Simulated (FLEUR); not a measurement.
## NbRu: band structure with PBE

The system is NbRu.

```
Ru Nb
1.0
     3.18400    0.00000    0.00000
     0.00000    3.18400    0.00000
     0.00000    0.00000    3.18400
Ru Nb
1 1
Direct
  0.50000 0.50000 0.50000
  0.00000 0.00000 0.00000
```

| Item | Value |
| --- | --- |
| Program | FLEUR MaX-R8.1 (later development tree) |
| Task | band structure |
| Functional | PBE |
| Potentials or basis | all-electron |
| Basis | FLAPW |
| Kmax | 3.8 1/bohr |
| k mesh | 8 × 8 × 8 |
| Occupations | fermi-dirac, width 0.05 eV |
| Spin | collinear spin, ferromagnetic start |
| Starting moments | [1.001, 0.0] μB |
| inpgen profile | fastHighL |
| Gmax | 11.8 1/bohr |
| Muffin-tin radii | Ru 2.41, Nb 2.41 bohr |
| lmax | Ru 10, Nb 10 |
| Local orbitals a species | Ru 5, Nb 5 |
| Max iterations | 60 |
| Mixing factor | 0.05 |
| Mixer | Anderson |
| Mixer history | 15 |
| Density convergence | 1e-05 me/bohr^3 |

```json
{
  "Band gap along the path": "none (metal or under the smearing width)",
  "Net moment": "0.20 μB per cell",
  "Site moments": "Ru +0.17; Nb +0.03 μB",
  "Valence electrons inside the program's atomic spheres": "Ru 14.44; Nb 10.67 (radii Ru 2.41, Nb 2.41 bohr)"
}
```

Levels at the corners of the path, in eV from the Fermi level:
Spin up:
```
point  band 11  band 12  band 13  band 14  band 15  band 16  band 17  band 18
    Γ    -5.67    -2.30    -2.30    -2.30     0.77     0.77     3.32     3.32
    X    -3.77    -2.31    -2.22    -2.22    -1.31    -0.27    -0.27     0.92
    M    -3.92    -3.92    -0.35     0.02     1.03     1.03     1.30     3.17
    Γ    -5.67    -2.30    -2.30    -2.30     0.77     0.77     3.32     3.32
    R    -3.45    -2.87    -2.87    -2.87    -0.28    -0.28     3.30     3.30
    X    -3.77    -2.31    -2.22    -2.22    -1.31    -0.27    -0.27     0.92
    M    -3.92    -3.92    -0.35     0.02     1.03     1.03     1.30     3.17
    R    -3.45    -2.87    -2.87    -2.87    -0.28    -0.28     3.30     3.30
```
Spin down:
```
point  band 11  band 12  band 13  band 14  band 15  band 16  band 17  band 18
    Γ    -5.59    -2.23    -2.23    -2.23     0.87     0.87     3.37     3.37
    X    -3.61    -2.31    -2.15    -2.15    -1.24    -0.24    -0.24     1.07
    M    -3.87    -3.87    -0.14     0.17     1.04     1.04     1.33     3.18
    Γ    -5.59    -2.23    -2.23    -2.23     0.87     0.87     3.37     3.37
    R    -3.39    -2.84    -2.84    -2.84    -0.07    -0.07     3.32     3.32
    X    -3.61    -2.31    -2.15    -2.15    -1.24    -0.24    -0.24     1.07
    M    -3.87    -3.87    -0.14     0.17     1.04     1.04     1.33     3.18
    R    -3.39    -2.84    -2.84    -2.84    -0.07    -0.07     3.32     3.32
```

Core levels (eV from the Fermi level):
| atom | levels |
| --- | --- |
| 1 Ru | 1s1/2 -21923.1, 2s1/2 -3148.9, 2p1/2 -2909.3, 2p3/2 -2778.4, 3s1/2 -552.0, 3p1/2 -459.1, 3p3/2 -436.9, 3d3/2 -272.5, 3d5/2 -268.2 |
| 2 Nb | 1s1/2 -18797.1, 2s1/2 -2626.6, 2p1/2 -2410.2, 2p3/2 -2314.4, 3s1/2 -436.1, 3p1/2 -354.6, 3p3/2 -339.1, 3d3/2 -195.3, 3d5/2 -192.4 |

Run time: 110 s on 1 thread of Arm Neoverse V1, with other jobs on the host, peak memory 0.08 GiB.
